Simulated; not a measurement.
Independent-particle absorption of BN (P6_3/mmc, a = 2.506 Å, b = 2.506 Å, c = 6.614 Å, α = 90.00°, β = 90.00°, γ = 120.00°), no local fields or excitons, 0.1 eV broadening. Method: DFT PBE+D3(BJ), scalar-relativistic, plane waves, PAW.

Plane waves to 420 eV, a k mesh through Γ of 12×12×4 on the computed 4-atom cell and Gaussian smearing (0.02 eV); no spin polarisation. The spectrum is summed on a 18×18×6 mesh.

```yaml
crystal:
  lattice:
    - [2.50643, 0.00000, 0.00000]
    - [-1.25321, 2.17063, 0.00000]
    - [0.00000, 0.00000, 6.61412]
  atoms:
    - { symbol: B, position: [0.33333, 0.66667, 0.25000] }
    - { symbol: B, position: [0.66667, 0.33333, 0.75000] }
    - { symbol: N, position: [0.33333, 0.66667, 0.75000] }
    - { symbol: N, position: [0.66667, 0.33333, 0.25000] }
```

```csv
photon energy (eV),"ε2,zz"
0.0,0.00
0.4,0.00
0.8,0.00
1.2,0.00
1.6,0.00
2.0,0.00
2.4,0.00
2.8,0.00
3.2,0.00
3.6,0.00
4.0,0.00
4.4,0.00
4.8,1.50
5.2,1.30
5.6,1.05
6.0,0.84
6.4,0.66
6.8,0.52
7.2,0.42
7.6,0.36
8.0,0.34
8.4,0.33
8.8,0.35
9.2,0.45
9.6,4.62
10.0,8.02
10.4,5.59
10.8,4.38
11.2,3.70
11.6,3.38
12.0,2.18
12.4,1.46
12.8,2.28
13.2,5.58
13.6,6.31
14.0,3.47
```

The strongest peak lies near 10.0 eV. ε∞ (xx, yy, zz) = 4.9, 4.9, 3.0.

Cost: 1 run of about 1 core-minutes, on Arm Neoverse N1 (shared hosts).